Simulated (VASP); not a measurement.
A run of VASP 6.6.1:

INCAR

```
SYSTEM = Ta2C
ALGO = Fast ; EDIFF = 1E-6
ENCUT = 520 ; GGA = PS
ISIF = 2 ; ISMEAR = 0
LASPH = .TRUE. ; LCHARG = .FALSE.
LREAL = .FALSE. ; LWAVE = .FALSE.
NBANDS = 20 ; NELM = 100
PREC = Accurate ; SIGMA = 0.1
```

Contents of KPOINTS:

```
k-points
0
G
  10 10 6
  0 0 0
```

The input POSCAR:

```
Ta2C
1.0
    3.1269953695      0.0278657459      0.0245225195
   -1.5393652409      2.6471422471     -0.0113915460
    0.0390541105      0.0015993642      4.9840500141
Ta C
2 1
Direct
    0.3181010407      0.6533369423      0.2528364193
    0.6458859567      0.2960974728      0.7394656542
    0.0036776188     -0.0083256325     -0.0027342063
```

Potentials or basis: VASP PAW PBE potentials, release 64 (Ta_pv, C).

Launch:

```bash
$ cat potpaw_PBE.64/Ta_pv/POTCAR potpaw_PBE.64/C/POTCAR > POTCAR
$ mpirun -np 1 vasp_std > vasp.out
```

Hardware: 1 thread of Intel(R) Xeon(R) Platinum 8488C (Sapphire Rapids), on a shared host.

Q: How long does it take, and how much memory?

A: Wall time 3.2 min on 1 thread of Intel(R) Xeon(R) Platinum 8488C (Sapphire Rapids), on a shared host, peak memory 0.33 GiB. Counts: scf iterations 15, k points 304.
